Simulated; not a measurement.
**AlAs under changes of volume**

One of the cells (22.675 Å³/atom); the others are scaled copies at fixed shape and fractional positions:

```
CELL_PARAMETERS angstrom
0.00000 2.83040 2.83040
2.83040 0.00000 2.83040
2.83040 2.83040 0.00000
ATOMIC_POSITIONS crystal
As 0.75000 0.75000 0.75000
Al 0.00000 0.00000 0.00000
```

- Program: an electronic-structure code
- Functional: RPBE
- Dispersion: D4
- Potentials or basis: built-in PAW
- Cutoff: 420 eV (not typed: the program's choice for these potentials)
- k mesh: 8 × 8 × 8
- Occupations: fermi-dirac, width 0.05 eV
- Spin: no spin polarisation

```tsv
volume (Å³/atom)	energy over the lowest point (meV/atom)	pressure (GPa)	gap on the mesh (eV)
21.314	12.08	4.0	1.40
21.768	3.55	2.1	1.44
22.221	0.00	0.4	1.48
22.675	0.90	-1.1	1.52
23.128	5.81	-2.4	1.56
23.582	?	?	?
24.035	26.04	-4.7	1.62
```

Task: What does the run at 23.582 Å³/atom give?

Result: Energy over the lowest point 14.31 meV/atom; pressure -3.6 GPa; gap on the mesh 1.59 eV.

Worked out: A Birch-Murnaghan fit of order 3 (a polynomial in V^(-2/3)) to the other rows has its minimum at 22.35 Å³/atom with B0 = V·E''(V) = 75 GPa and B' = 4.3. It gives 14.32 meV/atom at 23.582 Å³/atom, against the run's 14.31, and -dE/dV = -3.6 GPa, against -3.6. A straight line through the other rows of the gap, of slope 1.86 eV per unit of ln V, gives 1.59 eV, against the run's 1.59.

Energies are extrapolated to zero smearing.

Caveats: the PAW data sets come from PBE, with cores solved anew for the run's functional, which leaves a small shift of forces and pressure.

A mesh can miss the band edges. Spin-orbit coupling on As is left out.

Cost: 7 timed runs behind this (RPBE+D4 single point; inputs of 2 atoms) took 0.53 to 0.63 s of wall time each (median 0.55 s), on 2 threads of Intel Xeon Platinum 8581C (Emerald Rapids). Launch command: `dft run input.yaml --threads 2 --pin off --max-ram 5120MiB --backend cpu --events-out ev --progress --plain --runs-dir out`. The hosts were shared, and the program was a development build.
